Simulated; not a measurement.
# Convergence of ZrIr with the plane-wave cutoff

Theory: DFT PBE, scalar-relativistic, plane waves, PAW.

```
CELL_PARAMETERS angstrom
3.31800 0.00000 0.00000
0.00000 3.31800 0.00000
0.00000 0.00000 3.31800
ATOMIC_POSITIONS crystal
Zr 0.50000 0.50000 0.50000
Ir 0.00000 0.00000 0.00000
```

```json
{
 "Γ-centred k-mesh": "12×12×12",
 "occupation rule": "Gaussian smearing, 0.1 eV",
 "spin treatment": "unpolarised",
 "valence charge of the PAW sets": "Zr 12, Ir 17"
}
```

The atoms stay fixed while the plane-wave cutoff is varied. ΔE is the energy extrapolated to zero smearing, less that of the reference run (600 eV). The cell isn't necessarily relaxed at this level. Spin–orbit coupling is left out. Pressure is positive in compression and holds a correction for the finite cutoff (Pulay stress).

| cutoff (eV) | ΔE (meV/atom) | P (GPa) | plane waves at Γ |
| --- | --- | --- | --- |
| 200 | 5487 | 6.73 | 251 |
| 250 | 860 | -2.94 | 341 |
| 300 | 99.6 | -2.36 | 437 |
| 350 | 8.00 | -2.21 | 515 |
| 420 | 1.61 | -2.26 | 739 |
| 500 | 0.27 | -2.27 | 925 |
| 600 | 0.00 | -2.27 | 1213 |

Timing: 7 timed runs behind this (PBE single point; inputs of 2 atoms) took 0.73 to 2.1 s of wall time each (median 1.1 s), on 2 threads (processor not recorded). The program was a development build.
